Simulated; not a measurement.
A plane-wave DFT run (scalar-relativistic PAW potentials unless the input names others): input and command.

```yaml
crystal:
  lattice:
    - [0.0, 2.1267565393, 3.5617636578]
    - [1.2463400224, 0.0, 3.5617636578]
    - [1.2463400224, 2.1267565393, 0.0]
  atoms:
    - { symbol: C, position: [0.1667039277, 0.8332960723, 0.1667039277] }
    - { symbol: C, position: [0.8332960723, 0.1667039277, 0.8332960723] }
basis:
  ecutwfc: 500
kpoints:
  mp_grid: { grid: [14, 14, 14] }
hamiltonian:
  xc: r2scan
scf:
  occupations: { method: fixed }
  max_iter: 50
output:
  forces: true
  eigenvalues: true
  stress: true
```

```bash
dft run input.yaml --threads 1 --pin off --max-ram 2560MiB --backend cpu --events-out ev --progress --plain --runs-dir out
```

Abridged log:
```
Pseudopotentials: kind: paw
Pseudopotential: C, paw, valence charge 4, recommended cutoff 500 eV (meta_gga)
Functional definition: r2SCAN
Crystal: 2 atoms, lattice volume = 18.882 Å³
Basis set: ecut = 500 eV, 483 PW (Γ), exchange–correlation on 128×120×72 points (64 copies of the dense FFT grid, shifted against one another)
Bands: 8, of which v1, the nominal top of the filled ones, is band 4 counted from 1 (3 counted from 0)
Symmetry: 8 space group operations
Space group: Fmmm (ITA 69), of the structure as read, at distance tolerance 2.7e-5 Å
k-points: 428 of 2744
Initial density: superposition of atomic densities (neutral atoms: chi_scale 0, normalization atom), corrected by the library's trained network
Initial wavefunctions: pseudopotential atomic-orbital guess
Functional: x = r2scan, c = r2scan; τ floored in thin density (d = 2e-4 eV/Å³)
SCF iter   1: F=—  HF=-503.285057 eV  |F-HF|=—  |Δ(HF+E_count)|=         —  Δρ=7.62e-3  dr2=3.06e-3  dr2_τ=3.88e-1  ethr=1.77e-3  ⟨swp⟩=5.0  Hψ=20701  notcnv=0  defer=528
SCF iter   2: F=—  HF=-503.322119 eV  |F-HF|=—  |Δ(HF+E_count)|=   3.71e-2  Δρ=4.79e-3  dr2=1.25e-3  dr2_τ=6.31e-5  ethr=3.83e-5  ⟨swp⟩=2.1  Hψ=9481  notcnv=0  defer=847
SCF iter   3: F=—  HF=-503.322225 eV  |F-HF|=—  |Δ(HF+E_count)|=   1.06e-4  Δρ=1.96e-3  dr2=2.93e-4  dr2_τ=2.23e-5  ethr=1.56e-5  ⟨swp⟩=2.9  Hψ=5907  notcnv=0  defer=856
SCF iter   4: F=—  HF=-503.322196 eV  |F-HF|=—  |Δ(HF+E_count)|=   2.91e-5  Δρ=8.23e-4  dr2=5.16e-5  dr2_τ=1.53e-6  ethr=3.67e-6  ⟨swp⟩=1.9  Hψ=3919  notcnv=0  defer=623
SCF iter   5: F=—  HF=-503.322191 eV  |F-HF|=—  |Δ(HF+E_count)|=   4.47e-6  Δρ=1.17e-4  dr2=1.04e-6  dr2_τ=3.31e-8  ethr=6.46e-7  ⟨swp⟩=2.0  Hψ=4888  notcnv=0  defer=81
SCF iter   6: F=-503.322191 eV  HF=-503.322191 eV  |F-HF|=2.69e-9  |Δ(HF+E_count)|=   4.36e-8  Δρ=1.75e-5  dr2=2.41e-8  dr2_τ=1.11e-9  ethr=1.25e-9  ⟨swp⟩=5.1  Hψ=19941  notcnv=0
SCF 1 converged in 6 iterations: F = -503.322191 eV  dr2 = 2.41e-8
SCF converged after 6 iterations
Free energy (F): -503.322191 eV
Harris-Foulkes:  -503.322191 eV  (|F-HF|=2.69e-9)
Internal energy: -503.322191 eV  (E = F + TS)
E sigma→0 (E₀):  -503.322191 eV
Fermi energy:    6.217009 eV
--- Forces (eV/Å), atoms counted from 1 ---
  atom   1  C      0.00000000     0.15519580     0.00000000
  atom   2  C      0.00000000    -0.15519580     0.00000000
--- Stress (GPa, compression-positive) ---
      -15.193304       0.000000       0.000000
        0.000000      -2.141242       0.000000
        0.000000       0.000000       0.057452
  P = ⅓ Tr σ = -5.7590 GPa (-57.590 kbar)
```

One setting here is unusual or wrong in general: fixed occupations typed without regard to the gap (scf.occupations: {"method": "gaussian", "width": 0.05} → {"method": "fixed"}). For this cell it did little harm to the result: the run converged in 6 SCF iterations (reference: 6) with an energy at zero smearing within 0.01 meV/atom of the reference's, pressure -5.76 GPa, largest force 0.155 eV/Å, gap on the mesh 0.50 eV. A reference run from the same start on usual settings converged with pressure -5.76 GPa, largest force 0.155 eV/Å, gap on the mesh 0.50 eV.

Time: 7.7 s on 1 thread of Intel(R) Xeon(R) Processor @ 2.70GHz, with other jobs on the host, peak memory 0.45 GiB.